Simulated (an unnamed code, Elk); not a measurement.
## Do two all-electron codes agree on K?

```yaml
crystal:
  lattice:
    - [0.00000, 3.39187, 3.39187]
    - [3.39187, 0.00000, 3.39187]
    - [3.39187, 3.39187, 0.00000]
  atoms:
    - { symbol: K, position: [0.00000, 0.00000, 0.00000] }
```

Conventional cell: a = 6.784 Å, b = 6.784 Å, c = 6.784 Å, α = 90.00°, β = 90.00°, γ = 90.00°.

The cell is the one relaxed in the Materials Project (mp-10157), not relaxed further here; entries there can be hypothetical.

All numbers are computed: DFT, PBE, all-electron LAPW, scalar-relativistic (unnamed code); DFT, PBE, all-electron APW+lo, Dirac cores, scalar-relativistic bands (Elk 11.2.3 with local patches).

For LAPW: a Γ-centred 11×11×11 k mesh, Fermi–Dirac smearing of 0.05 eV, basis error target 1 meV/atom, no spin polarisation. Elk uses a Γ-centred 7×7×7 k mesh, Fermi–Dirac smearing of 0.0816 eV, R·Kmax = 8 on the mean sphere radius, lmax = 10; local orbitals for empty d or f shells were added to the species files.

Levels are in eV from the Fermi level of each run, named by the unnamed code's filling and matched by band index.

```
                                         quantity  unnamed      Elk  difference
third level below zero at Γ (0.000, 0.000, 0.000)  -15.635  -15.662      -0.027
  highest filled level at Γ (0.000, 0.000, 0.000)   -2.093   -2.117      -0.024
    lowest empty level at Γ (0.000, 0.000, 0.000)    4.124    4.100      -0.024
third level below zero at W (0.500, 0.250, 0.750)  -15.671  -15.697      -0.026
  highest filled level at W (0.500, 0.250, 0.750)  -15.656  -15.682      -0.026
    lowest empty level at W (0.500, 0.250, 0.750)    1.415    1.391      -0.024
     third empty level at W (0.500, 0.250, 0.750)    1.669    1.645      -0.024
third level below zero at K (0.375, 0.375, 0.750)  -15.677  -15.703      -0.026
  highest filled level at K (0.375, 0.375, 0.750)  -15.651  -15.677      -0.026
    lowest empty level at K (0.375, 0.375, 0.750)    1.192    1.169      -0.023
     third empty level at K (0.375, 0.375, 0.750)    1.622    1.598      -0.024
```

Q: How closely do the listed levels (all under 8 eV) agree, and where least?

A: On average within 25 meV; the largest difference is 27 meV, for the third level below zero at Γ (0.000, 0.000, 0.000). Mesh, smearing or basis can differ between the runs, so the differences give a measure of numerical error and don't rank the programs.

Wall times: unnamed code, 3.3 s on one thread (processor not recorded). Time covers all that its run computed. Some hosts were shared with other jobs. The unnamed code was a development build.
